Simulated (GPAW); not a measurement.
Here is a GPAW 26.7.0 calculation.

run.py

```python
from ase import Atoms
from ase.dft.bandgap import bandgap
from ase.io import write
from ase.units import GPa
from gpaw import GPAW, PW, setup_paths

setup_paths.insert(0, '.')

atoms = Atoms(['Ge', 'Ge', 'Ti', 'Ti', 'Ti', 'Ti', 'C', 'C'],
              cell=[[3.0872933698, 0.0, 0.0],
                    [-1.5436466849, 2.6736744872, 0.0],
                    [0.0, 0.0, 12.91561085]],
              scaled_positions=[[0.3333333333, 0.6666666667, 0.75],
                                [0.6666666667, 0.3333333333, 0.25],
                                [0.6666666667, 0.3333333333, 0.91065908],
                                [0.3333333333, 0.6666666667, 0.08934092],
                                [0.3333333333, 0.6666666667, 0.41065908],
                                [0.6666666667, 0.3333333333, 0.58934092],
                                [0.0, 0.0, 0.0],
                                [0.0, 0.0, 0.5]],
              pbc=True)

calc = GPAW(mode=PW(600),
            xc='PBEsol',
            kpts={'size': (8, 8, 2), 'gamma': True},
            occupations={'name': 'fermi-dirac', 'width': 0.05},
            nbands=58,
            maxiter=120,
            txt='gpaw.txt')
atoms.calc = calc
energy = atoms.get_potential_energy()
forces = atoms.get_forces()
stress = atoms.get_stress()
calc.write('gs.gpw')
write('result.traj', atoms)
print(f'Energy: {energy:.6f} eV')
print('Forces (eV/A):')
print(forces.round(4))
print('Stress (GPa):', (stress / GPa).round(3))
print('Fermi level:', round(calc.get_fermi_level(), 4), 'eV')
print(f'Gap: {bandgap(calc)[0]:.4f} eV, direct: {bandgap(calc, direct=True)[0]:.4f} eV')
```

Potentials or basis: PAW data sets generated in the run's folder for this functional, pw.

Command:

```sh
$ gpaw-setup -f PBEsol C Ge Ti
$ OMP_NUM_THREADS=1 python run.py
```

Q: Predict the pressure.

A: -4.0 GPa.

Q: Estimate the largest force.

A: 0.104 eV/Å.

Q: Estimate the band gap on the k mesh.

A: None (metal or under the smearing width).

Forces on the atoms (eV/Å):
```
Ge   0.000  0.000  0.000
Ge   0.000  0.000  0.000
Ti   0.000  0.000  0.104
Ti   0.000  0.000 -0.104
Ti   0.000  0.000  0.104
Ti   0.000  0.000 -0.104
C    0.000  0.000  0.000
C    0.000  0.000  0.000
```

Caveat: the cutoff is short for stress and forces, so pressures can be off by a GPa or more.

Cost: the PBEsol single point behind this (8 atoms in its input) took 2.4 min of wall time on one thread of Arm Neoverse V1. The host was shared with other jobs, which can slow a run.
